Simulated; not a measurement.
CaCd2As2: all-electron results

```xyz
5
Lattice="4.3910 0.0000 0.0000 -2.1955 3.8027 0.0000 0.0000 0.0000 7.1840" Properties=species:S:1:pos:R:3 pbc="T T T"
Ca    0.0000    0.0000    0.0000
Cd    0.0000    2.5351    4.5482
Cd    2.1955    1.2676    2.6358
As    0.0000    2.5351    1.7112
As    2.1955    1.2676    5.4728
```

Atoms are numbered in the order listed.

The cell is COD entry 7221220, as deposited and not checked against the literature; nothing was relaxed.

All numbers are computed: DFT, PBE, all-electron LAPW, scalar-relativistic; DFT, PBE, PAW with the program's default frozen-core files, scalar-relativistic.

For LAPW: a Γ-centred 9×9×5 k mesh, Fermi–Dirac smearing of 0.05 eV, basis error target 1 meV/atom, no spin polarisation. PAW takes a cutoff of 420 eV at this cell. The runs share mesh, smearing and spin set-up. Values come from LAPW unless marked.

- Pressure at this cell: 2.01 GPa
- Band gap: 0.29 eV, direct at Γ (so small a gap may close at points that the mesh and path miss)
- Stress xx, yy, zz (compression positive): 2.14, 2.14, 1.75 GPa
- Largest force: 0.223 eV/Å on As4
- Löwdin charges (with 0.75 e of the cell spilling out of the atomic basis, so their sizes and signs hang on that basis): Ca1 1.56, Cd2 1.16, As4 -1.57 e
- Bader charges (from the PAW run): Ca1 +1.40, Cd2 +0.41, As4 -1.11 e
- Volume per atom: 23.99 Å³

Of two timed runs behind this (inputs of 5 atoms), the shorter needed 31 s of wall time and the longer 77 s, on 2 threads (processor not recorded). The program was a development build.
